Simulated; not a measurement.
SiO₂ (P3_121) from a database structure: an output whose functional has been blanked. The cell was relaxed with r2SCAN and then strained (epitaxial -2.0 % in the xy plane, free normal strain +0.51 %), with the atoms relaxed again with r2SCAN; k points keep the names of the unstrained zone.

```
Si O
1.0
     4.82115    0.00000    0.00000
    -2.41058    4.17524    0.00000
     0.00000    0.00000    5.44265
Si O
3 6
Direct
  0.53639 0.53639 0.00000
  0.00000 0.46361 0.66667
  0.46361 0.00000 0.33333
  0.27884 0.40967 0.77831
  0.59033 0.86918 0.11164
  0.13082 0.72116 0.44497
  0.40967 0.27884 0.22169
  0.72116 0.13082 0.55503
  0.86918 0.59033 0.88836
```

```
scf.n_extra_bands = 6 over 24 filled bands (N_el = 48.0): the run solves 30 bands
Crystal: 9 atoms, lattice volume = 109.558 Å³
Basis set: ecut = 420 eV, 2131 PW (Γ)
Symmetry: 6 space group operations
Space group: P3121 (ITA 152)
k-points: 24 of 144 (time reversal used)
preconditioner: auto → none  [insulator: Δε(μ)=7.909 eV  ℏωp=24.6 eV]
hybrid outer 1: dexx = +1.718e-2 eV, tail = 2.49e-5 eV
hybrid outer 2: dexx = +2.755e-7 eV, tail = 1.18e-8 eV, Δε = 1.14e-3 eV, ΔF = 4.19e-3 eV/Å
hybrid SCF converged: 2 outer / 10 inner (+2 warm-up)
Free energy (F): -5323.192062 eV
Fermi energy:    1.495698 eV
--- Forces (eV/Å), atoms counted from 1 ---
  atom   1  Si    -0.00565    -0.00979      0.00000
  atom   2  Si    -0.00565      0.00979      0.00000
  atom   3  Si      0.01130      0.00000      0.00000
  atom   4  O     -0.04273      0.05270      0.04545
  atom   5  O     -0.02427    -0.06336      0.04545
  atom   6  O       0.06701      0.01066      0.04545
  atom   7  O       0.06701    -0.01066    -0.04545
  atom   8  O     -0.02427      0.06336    -0.04545
  atom   9  O     -0.04273    -0.05270    -0.04545
--- Stress (GPa, compression-positive) ---
        2.206604       0.000000       0.000000
        0.000000       2.206604       0.000000
        0.000000       0.000000       0.125219
  P = ⅓ Tr σ = 1.5128 GPa (15.128 kbar)
--- Band table (eV; the first three rows and the last of 24) ---
  k-point 0: bands = […, 0.0881, 0.3932, 0.3932, 0.6415, 1.2311, 1.2311, 9.4087, 12.7980, 12.7980, 13.5309, …]
  k-point 1: bands = […, 0.0086, 0.0259, 0.3667, 0.8118, 1.3026, 1.3755, 10.0368, 12.5883, 12.7626, 12.8848, …]
  k-point 2: bands = […, -0.2964, -0.0001, 0.2506, 1.1823, 1.1823, 1.4173, 11.4734, 11.4734, 12.5056, 13.1820, …]
  k-point 23: bands = […, 0.4391, 0.5215, 0.5215, 0.7302, 0.9322, 0.9322, 12.7591, 13.3179, 13.3179, 13.6368, …]
```

The file bands.tsv (bands near the Fermi energy, numbered from 0, rounded):
```tsv
# k_distance	band_19	band_20	band_21	band_22	band_23	band_24	band_25	band_26	band_27
# fermi_ev = 1.495698
# [0, 0, 0] at k_distance = 0.000000
# [0.5, 0, 0] at k_distance = 0.752434
# [0.3333333333, 0.3333333333, 0] at k_distance = 1.186851
# [0, 0, 0.5] at k_distance = 2.229950
# [0.5, 0, 0.5] at k_distance = 2.982384
# [0.3333333333, 0.3333333333, 0.5] at k_distance = 3.416802
# [0, 0, 0.05] at k_distance = 4.429102
# levels_relative_to = fermi_ev
0.000	-1.103	-1.103	-0.854	-0.265	-0.265	7.913	11.302	11.302	12.035
0.752	-1.138	-0.987	-0.750	-0.307	-0.046	10.393	11.111	11.677	11.732
1.187	-1.159	-1.159	-0.458	-0.458	0.000	10.993	10.993	11.514	12.614
2.230	-1.496	-1.245	-0.313	-0.313	-0.078	9.978	9.978	11.010	11.686
2.982	-1.143	-0.937	-0.914	-0.600	-0.145	11.129	11.516	11.677	11.916
3.417	-0.974	-0.974	-0.766	-0.564	-0.564	11.263	11.822	11.822	12.141
4.429	-1.163	-1.066	-0.847	-0.284	-0.231	7.940	11.232	11.362	11.964
```
In order the rows are Γ, M, K, A, L, H, Γ–A (0.10).

Q: Which level of theory was used?
A. HSE06
B. r2SCAN0
C. LC-ωPBE
D. DDH-PBE0

A: A. HSE06. The exchange loop shows exact exchange. With HSE06 the valence top lies at K and the conduction bottom at Γ, 7.91 eV higher; the smallest vertical gap, at Γ–A (0.10 of the way from Γ), is 8.17 eV. The stress of a hybrid is loosely converged here. Within one family of functionals the choice rests on the size of the gap and stress, not on a line of the log.

Wall time 40 s on 1 × NVIDIA H100 80GB HBM3 with 2 threads of AMD EPYC 7R13 Processor (Zen 3), on a shared host, load about 2.2 per core; peak host memory 3 GiB.

No spin polarisation and no zero-point or thermal motion.

The meshes of the hybrids are coarse, so their gaps aren't converged to the digits shown.
